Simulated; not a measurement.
**Cs2ZrCl6 (Fm-3m): single point in Python**

What energy and properties does Cs2ZrCl6 (Fm-3m) have at the given structure? The task is a single point, for Cs2ZrCl6 (Fm-3m).

All numbers are computed with the Python package of the program. Level of theory: DFT PBE, plane waves, PAW.

## Step 1: The system

Symmetry: Fm-3m, No. 225, cubic system. The conventional cell has a = 10.407 Å, b = 10.407 Å, c = 10.407 Å, α = 90.00°, β = 90.00°, γ = 90.00°. Cs (site symmetry -43m) is surrounded by 12 Cl at 3.68 Å. Zr (site symmetry m-3m) has 6 Cl at 2.45 Å as nearest neighbours. Around Cl (site symmetry 4mm) lie 1 Zr at 2.45 Å.

The script reads cs2zrcl6.xyz:

```xyz
9
Lattice="0.0 5.2035 5.2035 5.2035 0.0 5.2035 5.2035 5.2035 0.0" Properties=species:S:1:pos:R:3 pbc="T T T"
Cs    2.60175000    2.60175000    2.60175000
Cs    7.80525000    7.80525000    7.80525000
Zr    0.00000000    0.00000000    0.00000000
Cl    2.44564500    5.20350000    5.20350000
Cl    5.20350000    2.44564500    5.20350000
Cl    7.96135500    5.20350000    5.20350000
Cl    5.20350000    7.96135500    5.20350000
Cl    5.20350000    5.20350000    2.44564500
Cl    5.20350000    5.20350000    7.96135500
```

## Step 2: Script

File scf_cs2zrcl6.py:

```python
"""Single point of Cs2ZrCl6."""

import dft as az


def main() -> None:
    system = az.Crystal.from_extxyz("cs2zrcl6.xyz")

    # functional, basis and sampling
    calculation = system.calculation()
    calculation = calculation.kpoints(3).occupations("fixed")
    calculation = calculation.functional(az.Functional.PBE).band_table()
    calculation = calculation.forces()
    result = calculation.run(threads=1)
    r = result.report

    print("%-22s %14.5f eV" % ("F = E - TS", r["free_energy_ev"]))
    print("%-22s %14.5f eV" % ("E", r["internal_energy_ev"]))
    print("%-22s %14.5f eV" % ("Harris-Foulkes", r["harris_foulkes_ev"]))
    print("%-22s %14.5f eV" % ("Fermi level", r["fermi_energy_ev"]))

    print("energy terms (eV)")
    for term, value in r["components"].items():
        if abs(value) > 1e-9:
            print(f"  {term:26s} {value:16.5f}")

    print("band  energy (eV)  occupation, at k =", r["kpoints_frac"][0])
    for band, (e, occ) in enumerate(zip(r["eigenvalues_ev"][0], r["occupations"][0]), start=1):
        print(f"{band:4d} {e:12.4f} {occ:9.4f}")

    # forces, one row an atom
    print("forces (eV/A)")
    for site, force in zip(result.lattice.sites, r["forces_ev_ang"]):
        print(f"  {site.symbol:2s} {force[0]:9.4f} {force[1]:9.4f} {force[2]:9.4f}")


if __name__ == "__main__":
    main()
```

## Step 3: The run

The run is started by

```
> python scf_cs2zrcl6.py
```

Output:

```text
DeckWarning: basis.ecutwfc = 420 eV, auto-derived from the records' recommended cutoffs: set by Cs (normal level)
F = E - TS               -22020.45010 eV
E                        -22020.45010 eV
Harris-Foulkes           -22020.45010 eV
Fermi level                   2.26625 eV
energy terms (eV)
  e_band                           -428.40162
  e_kinetic                        1588.77519
  e_local                         -3434.90129
  e_nonlocal                        307.90786
  e_hartree                        1195.93814
  e_xc                            -1156.94613
  e_vxc                           -1180.83831
  e_paw                          -17041.90085
  e_vpaw                           -101.22335
  e_augmentation_tail                 0.00056
  e_ewald                         -3479.32358
band  energy (eV)  occupation, at k = [0.0, 0.0, 0.0]
   1     -45.5764    2.0000
   2     -23.6399    2.0000
   3     -23.6399    2.0000
   4     -23.6399    2.0000
   5     -16.4935    2.0000
   6     -16.4728    2.0000
   7     -10.9818    2.0000
   8     -10.5197    2.0000
   9     -10.5197    2.0000
  10     -10.4039    2.0000
  11     -10.4039    2.0000
  12     -10.4039    2.0000
  13      -3.5471    2.0000
  14      -3.5471    2.0000
  15      -3.5471    2.0000
  16      -3.3764    2.0000
  17      -3.3764    2.0000
  18      -3.3764    2.0000
  19      -0.6228    2.0000
  20       0.2112    2.0000
  21       0.2112    2.0000
  22       0.4089    2.0000
  23       0.4089    2.0000
  24       0.4089    2.0000
  25       0.6382    2.0000
  26       0.6382    2.0000
  27       0.6382    2.0000
  28       1.5854    2.0000
  29       1.5854    2.0000
  30       1.5854    2.0000
  31       2.0742    2.0000
  32       2.0742    2.0000
  33       2.0742    2.0000
  34       2.2662    2.0000
  35       2.2662    2.0000
  36       2.2662    2.0000
  37       6.0789    0.0000
  38       6.0789    0.0000
  39       6.0789    0.0000
  40       8.3399    0.0000
  41       8.7666    0.0000
  42       8.7666    0.0000
  43       9.2499    0.0000
  44       9.2499    0.0000
forces (eV/A)
  Cs    0.0000   -0.0000   -0.0000
  Cs    0.0000   -0.0000   -0.0000
  Zr   -0.0000    0.0000    0.0000
  Cl    0.4452   -0.0000    0.0000
  Cl    0.0000    0.4452    0.0000
  Cl   -0.4452   -0.0000   -0.0000
  Cl   -0.0000   -0.4452    0.0000
  Cl   -0.0000   -0.0000    0.4452
  Cl    0.0000   -0.0000   -0.4452
```

(Warnings from the package without file and line.)

Wall time 3.5 s (1 thread, shared host).

Lines on the test bed's own set-up are left out of the output.

## Step 4: What the engine kept of the run

From the engine's report, whether the script printed it or not:

```
                                                                  item         value
                                                     SCF cycles in all             6
                                                       k-points solved             4
                                                           plane waves          5577
                                                                 bands            45
                                                     valence electrons            72
                                                      free energy (eV)  -22020.45010
                                                      Fermi level (eV)         2.266
lowest empty less highest filled level on the mesh, by band count (eV)         3.776
```

## Step 5: Results

```
       quantity                                value
    free energy  -22020.4501 eV (-2446.7167 eV/atom)
gap on the mesh                              3.78 eV
  largest force                           0.445 eV/Å
```

What this shows: On the mesh the gap is 3.78 eV; the true edges may lie between its points. Spin-orbit coupling is missing; it shifts edges that sit on the heavy atoms' p or d states. Forces reach 0.45 eV/Å, so the atoms aren't at rest. What to keep in mind:
- Spin is left out of this run.
- The energy terms are those on the plane-wave grid, with the one-centre PAW part apart; e_band, e_vxc and e_vpaw aren't summands of the total.
- Under fixed occupations the level called the Fermi level is the highest filled one on the SCF mesh; off the mesh a filled band can lie a little above it.
- The zero of the levels is a convention of the potentials, so an absolute Fermi energy is no work function.
- Levels are Kohn-Sham eigenvalues on this mesh, without spin-orbit coupling.
